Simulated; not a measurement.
# LaI (P6_3/mmc): zero-pressure volume and bulk modulus with RPBE + D4, part 2 of 2

Aim: take the cell of LaI (P6_3/mmc) to zero pressure with RPBE + D4, then fit an equation of state.

DFT RPBE + D4, scalar-relativistic, plane waves, PAW.

**7. Volume × 0.96 of the new zero**

input.yaml

```yaml
crystal:
  lattice:
    - [3.8386499772, 0.0, 0.0]
    - [-1.9193249886, 3.3243683965, 0.0]
    - [0.0, 0.0, 9.5785632729]
  atoms:
    - { symbol: La, position: [0.0, 0.0, 0.0] }
    - { symbol: La, position: [0.0, 0.0, 0.5] }
    - { symbol: I, position: [0.3333333333, 0.6666666667, 0.25] }
    - { symbol: I, position: [0.6666666667, 0.3333333333, 0.75] }
basis:
  ecutwfc: 420
  ecutrho_ratio: 4
kpoints:
  mp_grid: { grid: [8, 8, 4] }
hamiltonian:
  xc: rpbe
  dispersion: d4
scf:
  occupations: { method: gaussian, width: 0.05 }
output:
  forces: true
  stress: true
  eigenvalues: true
relax:
  f_tol: 0.01
  max_steps: 40
  cell: { stress_tol: 0.1, fix: [volume] }
```

The run is started by

```sh
$ dft run input.yaml --threads 4 --pin off --max-ram 6144MiB --backend cpu --events-out ev --progress --plain --runs-dir out
```

The program printed:

```text
Warning: RAYON_NUM_THREADS=4 ignored (pool sized by the plan → 4); use --threads N
Engine: dft, x86_64-unknown-linux-gnu
Pseudopotentials: kind: paw
Pseudopotential: La, paw, valence charge 11, recommended cutoff 420 eV (normal), La.paw
Pseudopotential: I, paw, valence charge 17, recommended cutoff 420 eV (normal), I.paw
Functional definition: RPBE
  parameter kappa = 0.804
  parameter beta = 0.06672455060314922
  exchange = rpbe_x(kappa = kappa, mu = beta*pi^2/3)
  correlation = pbe_c(beta = beta)
Crystal: 4 atoms, lattice volume = 122.233 Å³
Basis set: ecut = 420 eV, 2385 PW (Γ), exchange–correlation on 54×54×144 points (8 copies of the dense FFT grid, shifted against one another)
Bands: 34, of which v1, the nominal top of the filled ones, is band 28 counted from 1 (27 counted from 0)
Symmetry: 24 space group operations
Space group: P63/mmc (ITA 194), of the structure as read, at distance tolerance 5.0e-5 Å
k-points: 30 of 256
Non-local potential: La, projectors of the file, l = 0: 3, l = 1: 2, l = 2: 2, l = 3: 3
Non-local potential: I, projectors of the file, l = 0: 2, l = 1: 2, l = 2: 2, l = 3: 2
PAW form: soft (Blöchl's): semilocal exchange-correlation on the pseudo side does not see the compensation charge
PAW frozen core: La, regenerated for the run's functional, and the local potential with it (the file was generated under x = pbe(κ = 0.804, μ = 0.2195149727645171), c = pbe(β = 0.06672455060314922))
PAW frozen core: I, regenerated for the run's functional, and the local potential with it (the file was generated under x = pbe(κ = 0.804, μ = 0.2195149727645171), c = pbe(β = 0.06672455060314922))
PAW one-centre angular grid: La, 590 points (default); XC on 64 Gauss nodes
PAW one-centre angular grid: I, 590 points (default); XC on 64 Gauss nodes
Initial density: superposition of atomic densities (neutral atoms: chi_scale 0, normalization atom), corrected by the library's trained network
Initial wavefunctions: pseudopotential atomic-orbital guess
Functional: x = rpbe, c = pbe(β = 0.06672455060314922)
SCF iter   1: F=—  HF=-27570.290662 eV  |F-HF|=—  |Δ(HF+E_count)|=         —  Δρ=3.12e-3  dr2=1.57e-2  ethr=1.77e-3  ⟨swp⟩=8.9  Hψ=5167  notcnv=0
preconditioner: auto → Kerker (q_TF=auto, 2.395 Å⁻¹)  [metal: Δε(μ)=0.010 eV  Ē_g=11.262 eV  σ=0.050 eV  W_gap=0.11  n_scr=36 (ndim 8)  ℏωp=19.0 eV  f_vac=0.000  D(μ)=4.28/eV (n_scr^D=36)]
SCF iter   2: F=—  HF=-27570.288886 eV  |F-HF|=—  |Δ(HF+E_count)|=   1.78e-3  Δρ=1.85e-3  dr2=5.54e-3  ethr=2.80e-5  ⟨swp⟩=3.1  Hψ=2046  notcnv=0  defer=48
SCF iter   3: F=—  HF=-27570.289703 eV  |F-HF|=—  |Δ(HF+E_count)|=   8.18e-4  Δρ=5.64e-4  dr2=6.08e-4  ethr=9.90e-6  ⟨swp⟩=2.2  Hψ=1384  notcnv=0  defer=48
SCF iter   4: F=—  HF=-27570.289780 eV  |F-HF|=—  |Δ(HF+E_count)|=   7.62e-5  Δρ=1.63e-4  dr2=6.00e-5  ethr=1.09e-6  ⟨swp⟩=2.9  Hψ=1849  notcnv=0  defer=48
SCF iter   5: F=—  HF=-27570.289790 eV  |F-HF|=—  |Δ(HF+E_count)|=   1.03e-5  Δρ=5.39e-5  dr2=6.62e-6  ethr=1.07e-7  ⟨swp⟩=2.0  Hψ=1250  notcnv=0  defer=48
SCF iter   6: F=—  HF=-27570.289791 eV  |F-HF|=—  |Δ(HF+E_count)|=   6.63e-7  Δρ=1.05e-5  dr2=1.46e-7  ethr=1.18e-8  ⟨swp⟩=2.0  Hψ=1348  notcnv=0  defer=48
SCF iter   7: F=-27570.289791 eV  HF=-27570.289791 eV  |F-HF|=8.91e-9  |Δ(HF+E_count)|=   1.12e-7  Δρ=2.83e-6  dr2=8.07e-9  ethr=1.79e-10  ⟨swp⟩=20.4  Hψ=5936  notcnv=0
SCF 1 converged in 7 iterations: F = -27570.289791 eV  dr2 = 8.07e-9
relax step   1: F+E_penalty+E_count = -27570.28979071 eV  Δ(F+E_penalty+E_count) = +0.000e0 eV  max|allowed force component| = 9.252e-18 eV/Å  Δτ_max = 0.0000 Å  P = +2.050 GPa  Ω = 122.233 Å³  fix = [volume]  reactions: volume +2.050 GPa  (7 SCF iters, dr2 threshold 1.00e-7 eV, accepted)
Initial density: handed on by an earlier stage of this run
Initial wavefunctions: those handed on with the density
iter 1 solved again at ethr=1.01e-7 eV; its pass at ethr=3.10e-3 eV (dr2=5.65e-5 eV) is discarded
SCF iter   1: F=—  HF=-27570.289959 eV  |F-HF|=—  |Δ(HF+E_count)|=         —  Δρ=1.65e-4  dr2=5.86e-5  ethr=1.01e-7  ⟨swp⟩=4.0  Hψ=7429  notcnv=0
preconditioner: auto → Kerker (q_TF=auto, 2.395 Å⁻¹)  [metal: Δε(μ)=0.011 eV  Ē_g=11.223 eV  σ=0.050 eV  W_gap=0.12  n_scr=36 (ndim 8)  ℏωp=19.0 eV  f_vac=0.000  D(μ)=4.32/eV (n_scr^D=36)]
SCF iter   2: F=—  HF=-27570.289956 eV  |F-HF|=—  |Δ(HF+E_count)|=   3.08e-6  Δρ=1.07e-4  dr2=2.74e-5  ethr=1.01e-7  ⟨swp⟩=1.7  Hψ=1054  notcnv=0
SCF iter   3: F=—  HF=-27570.289949 eV  |F-HF|=—  |Δ(HF+E_count)|=   7.46e-6  Δρ=2.31e-5  dr2=1.92e-6  ethr=4.90e-8  ⟨swp⟩=2.2  Hψ=1348  notcnv=0
SCF iter   4: F=—  HF=-27570.289948 eV  |F-HF|=—  |Δ(HF+E_count)|=   3.83e-7  Δρ=7.78e-6  dr2=1.75e-7  ethr=3.44e-9  ⟨swp⟩=2.3  Hψ=1414  notcnv=0
SCF iter   5: F=-27570.289948 eV  HF=-27570.289948 eV  |F-HF|=2.59e-9  |Δ(HF+E_count)|=   1.49e-8  Δρ=2.31e-6  dr2=1.04e-8  ethr=5.33e-11  ⟨swp⟩=10.8  Hψ=5760  notcnv=0
SCF 2 converged in 5 iterations: F = -27570.289948 eV  dr2 = 1.04e-8
relax step   2: F+E_penalty+E_count = -27570.28994845 eV  Δ(F+E_penalty+E_count) = -1.577e-4 eV  max|allowed force component| = 4.626e-18 eV/Å  Δτ_max = 0.0000 Å  P = +2.044 GPa  Ω = 122.233 Å³  energy of the carried Pulay correction = +6.198e-7 eV  fix = [volume]  reactions: volume +2.044 GPa  (5 SCF iters, dr2 threshold 2.98e-8 eV, accepted)
Initial wavefunctions: pseudopotential atomic-orbital guess (no wavefunctions were taken with the density)
iter 1 solved again at ethr=8.62e-8 eV; its pass at ethr=3.10e-3 eV (dr2=4.83e-5 eV) is discarded
SCF iter   1: F=—  HF=-27570.289946 eV  |F-HF|=—  |Δ(HF+E_count)|=         —  Δρ=2.59e-6  dr2=9.62e-9  ethr=8.62e-8  ⟨swp⟩=5.7  Hψ=8770  notcnv=0
eigensolver tolerance schedule: the retry pair's looser diagonalisation over-reported the residual by 5021.43 of it (diagonalisation noise at 0.16 of the residual, at the tolerance the schedule requests for it); recorded, not acted on — ethr = c·dr2/N_el stays at c = 1.0e-1
preconditioner: auto → Kerker (q_TF=auto, 2.395 Å⁻¹)  [metal: Δε(μ)=0.010 eV  Ē_g=11.222 eV  σ=0.050 eV  W_gap=0.11  n_scr=36 (ndim 8)  ℏωp=19.0 eV  f_vac=0.000  D(μ)=4.32/eV (n_scr^D=36)]
SCF iter   2: F=—  HF=-27570.289949 eV  |F-HF|=—  |Δ(HF+E_count)|=   2.64e-6  Δρ=1.63e-6  dr2=5.54e-9  ethr=1.72e-11  ⟨swp⟩=4.3  Hψ=2603  notcnv=0
SCF iter   3: F=—  HF=-27570.289949 eV  |F-HF|=—  |Δ(HF+E_count)|=  8.22e-10  Δρ=7.04e-7  dr2=1.24e-9  ethr=9.89e-12  ⟨swp⟩=2.9  Hψ=1835  notcnv=0
SCF iter   4: F=-27570.289949 eV  HF=-27570.289949 eV  |F-HF|=3.64e-11  |Δ(HF+E_count)|=  1.96e-10  Δρ=2.29e-7  dr2=1.25e-10  ethr=1.00e-12  ⟨swp⟩=13.9  Hψ=5071  notcnv=0
SCF 3 converged in 4 iterations: F = -27570.289949 eV  dr2 = 1.25e-10
relax step   3: F+E_penalty+E_count = -27570.28994901 eV  Δ(F+E_penalty+E_count) = -5.640e-7 eV  max|allowed force component| = 8.674e-18 eV/Å  Δτ_max = 0.0000 Å  P = +2.044 GPa  Ω = 122.233 Å³  fix = [volume]  reactions: volume +2.044 GPa  stress off target by 4.20e-2 GPa on what of the cell is left free  SCF on the basis re-selected at this cell (its energy is not comparable with the rows above)  (4 SCF iters)
basis re-selected at this cell: Δ(F+E_penalty+E_count) = -5.640e-7 eV, ΔP = +0.000 GPa vs the last step (what re-selecting the basis moved, of the pressure what is left beyond the Pulay correction that the steps carried, after the strain that the cell walked since its last selection, with what the two solves' SCF thresholds leave and, on support functions, any second-order correction that the steps lacked; it is no measure of the basis error at this ecutwfc). This SCF's stress stands 4.20e-2 GPa from its target on what of the cell is left free (relax.cell.stress_tol is 1.00e-1 GPa) and its largest allowed force component is 8.67e-18 eV/Å (relax.f_tol is 1.00e-2 eV/Å): within both
SCF converged after 4 iterations
Free energy (F): -27570.289949 eV
Harris-Foulkes:  -27570.289949 eV  (|F-HF|=3.64e-11)
Internal energy: -27570.284552 eV  (E = F + TS)
E sigma→0 (E₀):  -27570.287250 eV
Entropy (-TS):   -0.005397 eV (-1.349 meV/atom)
Fermi energy:    13.241331 eV
--- Per-component energies (eV) ---
  E_band       = -659.257414
  E_kinetic    = 770.584871
  E_local      = -4071.366752  (includes V_loc(G=0)·N_el)
  E_nonlocal   = 6.900653
  E_hartree    = 2075.569791
  E_xc         = -539.182956
  E_vxc        = -557.366356  (∫ρ·V_xc dr)
  E_paw        = -20503.097032  (= ΣΔE_a)
  E_vpaw       = -959.149022  (= ΣTr[D̂ρ^β])
  E_aug_tail   = -0.000097  (compensation charges beyond the density's cutoff)
  E_ewald      = -5306.493630
  E_disp       = -2.964553  (pairwise vdW)
  E_core_change = -0.234846  (= ΣΔE_core)
  E_smearing   = -0.005397  (= −TS)
  E_closure    = -0.000000  (closes the sum)
  Σ components = -27570.289949   (vs F -27570.289949, Δ=0.00e0)
--- Forces (eV/Å), atoms counted from 1 ---
  atom   1  La    -0.00000000    -0.00000000     0.00000000
  atom   2  La     0.00000000     0.00000000     0.00000000
  atom   3  I      0.00000000    -0.00000000     0.00000000
  atom   4  I     -0.00000000     0.00000000     0.00000000
  max |Σ_I F_I| component: 2.31e-18 eV/Å
--- Stress (GPa, compression-positive) ---
        2.023488       0.000000       0.000000
        0.000000       2.023488       0.000000
        0.000000       0.000000       2.086457
  P = ⅓ Tr σ = 2.0445 GPa (20.445 kbar)
--- Band table (eV; the first three rows and the last of 30) ---
  k-point 0: bands = ["-33.8550", "-33.8550", "-33.8510", "-33.8510", "-33.8510", "-33.8510", "-33.8186", "-33.8186", "-33.8186", "-33.8186", "-20.0060", "-19.9990", "-4.7672", "-4.0423", "-3.2745", "-3.2745", "-3.2620", "-3.2620", "-2.1370", "-0.9104", "6.8315", "8.5392", "9.8173", "9.8173", "10.2769", "10.2769", "11.1916", "13.0498", "13.9750", "14.0505", "14.0505", "14.3377", "14.3878", "14.5898"]
  k-point 1: bands = ["-33.8550", "-33.8550", "-33.8510", "-33.8510", "-33.8510", "-33.8510", "-33.8186", "-33.8186", "-33.8186", "-33.8186", "-20.0050", "-20.0001", "-4.6879", "-4.1908", "-3.2727", "-3.2727", "-3.2639", "-3.2639", "-1.9221", "-1.0714", "7.0413", "8.2172", "9.8761", "9.8761", "10.1992", "10.1992", "11.4719", "12.6871", "14.1409", "14.1526", "14.1526", "14.3193", "14.4647", "14.5000"]
  k-point 2: bands = ["-33.8550", "-33.8550", "-33.8510", "-33.8510", "-33.8510", "-33.8510", "-33.8186", "-33.8186", "-33.8186", "-33.8186", "-20.0025", "-20.0025", "-4.4698", "-4.4698", "-3.2683", "-3.2683", "-3.2683", "-3.2683", "-1.4740", "-1.4740", "7.5819", "7.5819", "10.0285", "10.0285", "10.0285", "10.0285", "12.0578", "12.0578", "14.2648", "14.2648", "14.3493", "14.3493", "14.3493", "14.3493"]
  k-point 29: bands = ["-33.8535", "-33.8535", "-33.8518", "-33.8518", "-33.8515", "-33.8515", "-33.8174", "-33.8174", "-33.8165", "-33.8165", "-19.8855", "-19.8855", "-4.1596", "-4.1596", "-3.8710", "-3.8710", "-3.8369", "-3.8369", "-1.0556", "-1.0556", "7.0822", "7.0822", "7.7172", "7.7172", "8.3382", "8.3382", "13.0792", "13.0792", "13.9981", "13.9981", "14.2648", "14.2648", "14.5042", "14.5042"]
--- Relaxed structure (2 steps of the walk, 2 accepted, 1 SCFs on fresh bases) ---
  F+E_penalty+E_count = -27570.28994901 eV   max|allowed force component| = 8.674e-18 eV/Å   (the final SCF, on the basis selected at the relaxed cell)
  cell:  # Å, volume = 122.2329 Å³
    - [3.8351956068602253, 0.0, 0.0]
    - [-1.9175978034301127, 3.3213768240234316, 0.0]
    - [0.0, 0.0, 9.595825915792888]
  atoms:
    - { symbol: La, position: [-3.865242942499062e-35, -7.671690496854341e-35, 0.0] }
    - { symbol: La, position: [-3.8411329207018385e-35, -7.701864304118272e-35, 0.49999999999999994] }
    - { symbol: I, position: [0.3333333333333333, 0.6666666666666666, 0.24999999999999997] }
    - { symbol: I, position: [0.6666666666666666, 0.3333333333333333, 0.75] }
```

Run time: 4.8 s. Hardware: 4 threads of Intel Xeon Platinum 8559C (Emerald Rapids), shared host; peak memory 0.57 GiB.

Relaxation path:

```tsv
step	energy from step 1 (meV/atom)	largest force component (eV/Å)	pressure (GPa)	volume (Å³/atom)
1	0.0	0.000	2.05	30.558
2	0.0	0.000	2.04	30.558
3	0.0	0.000	2.04	30.558
```

Step 1 is the start. Step 3 repeats the geometry before it on a plane-wave basis chosen anew for the final cell, which leaves the energy as it was. The run keeps the 24 symmetry operations that it found, so it can't reach a distortion that breaks them.

Result: volume 30.558 Å³/atom, pressure 2.04 GPa, metallic.

**8. Volume × 1.04 of the new zero**

Edit input.yaml of step 7 so:

```diff
@@ -2,5 +2,5 @@
   lattice:
-    - [3.8386499772, 0.0, 0.0]
-    - [-1.9193249886, 3.3243683965, 0.0]
-    - [0.0, 0.0, 9.5785632729]
+    - [3.9424471671, 0.0, 0.0]
+    - [-1.9712235836, 3.4142593998, 0.0]
+    - [0.0, 0.0, 9.8375678596]
   atoms:
```

The run is started by

```sh
$ dft run input.yaml --threads 4 --pin off --max-ram 6144MiB --backend cpu --events-out ev --progress --plain --runs-dir out
```

The program printed (excerpt; [...] marks lines left out):

```text
Warning: RAYON_NUM_THREADS=4 ignored (pool sized by the plan → 4); use --threads N
[...]
[... 4 set-up lines as earlier in the session ...]
[...]
Crystal: 4 atoms, lattice volume = 132.419 Å³
Basis set: ecut = 420 eV, 2601 PW (Γ), exchange–correlation on 54×54×144 points (8 copies of the dense FFT grid, shifted against one another)
Bands: 34, of which v1, the nominal top of the filled ones, is band 28 counted from 1 (27 counted from 0)
[... 2 set-up lines as earlier in the session ...]
k-points: 30 of 256
[...]
SCF iter   1: F=—  HF=-27570.295454 eV  |F-HF|=—  |Δ(HF+E_count)|=         —  Δρ=2.90e-3  dr2=1.49e-2  ethr=1.77e-3  ⟨swp⟩=9.9  Hψ=5212  notcnv=0
[...]
  atom   3  I     -0.00000000    -0.00000000     0.00000000
  atom   4  I      0.00000000     0.00000000     0.00000000
[...]
--- Stress (GPa, compression-positive) ---
       -1.648833      -0.000000       0.000000
       -0.000000      -1.648833       0.000000
        0.000000       0.000000      -1.573823
  P = ⅓ Tr σ = -1.6238 GPa (-16.238 kbar)
--- Band table (eV; the first three rows and the last of 30) ---
[...]
--- Relaxed structure (1 steps of the walk, 1 accepted, 1 SCFs on fresh bases) ---
  F+E_penalty+E_count = -27570.29429575 eV   max|allowed force component| = 2.082e-17 eV/Å   (the final SCF, on the basis selected at the relaxed cell)
  cell:  # Å, volume = 132.4189 Å³
    - [3.94244716710774, 2.886750761827981e-11, 0.0]
    - [-1.97122358357887, 3.4142593997788633, 0.0]
    - [0.0, 0.0, 9.8375678596]
  atoms:
    - { symbol: La, position: [0.0, 0.0, 0.0] }
    - { symbol: La, position: [0.0, 0.0, 0.49999999999999994] }
    - { symbol: I, position: [0.33333333333333337, 0.6666666666666667, 0.24999999999999997] }
    - { symbol: I, position: [0.6666666666666666, 0.33333333333333337, 0.75] }
```

Run time: 4 s. Hardware: 4 threads of Intel Xeon Platinum 8559C (Emerald Rapids), shared host; peak memory 0.58 GiB.

How the relaxation went:

```tsv
step	energy from step 1 (meV/atom)	largest force component (eV/Å)	pressure (GPa)	volume (Å³/atom)
1	0.0	0.000	-1.62	33.105
2	0.0	0.000	-1.62	33.105
```

Step 1 is the start. Step 2 repeats the geometry before it on a plane-wave basis chosen anew for the final cell, which leaves the energy as it was. The run keeps the 24 symmetry operations that it found, so it can't reach a distortion that breaks them.

Read off: volume 33.105 Å³/atom, pressure -1.62 GPa, a metal on this mesh.

**9. Energy and pressure against volume**

Energies have the smearing extrapolated to zero and count from the lowest point.

```tsv
volume (Å³/atom)	energy (meV/atom)	pressure (GPa)
30.558	7.87	2.04
31.195	1.92	0.97
31.831	0.00	0.00
32.468	1.69	-0.86
33.105	6.61	-1.62
```

volume (Å³/atom), energy (meV/atom) and a bar:
```
    30.56        7.9 ##############################
    31.19        1.9 #######
    31.83        0.0 
    32.47        1.7 ######
    33.10        6.6 #########################
```

**10. Results**

The summary covers parts 1 to 2.

| quantity | value |
| --- | --- |
| V0 | 31.840 Å³/atom |
| B0 | 45 GPa |
| gap on the mesh | none (metal) |
| dispersion energy | -710 meV/atom |
| time in all | 31 s |

**Reading.** RPBE + D4 puts the minimum at 31.84 Å³/atom, -1.9 % from the cell given, which stood at 1.1 GPa under PBE, with a bulk modulus of 45 GPa. The PAW datasets were made for PBE.
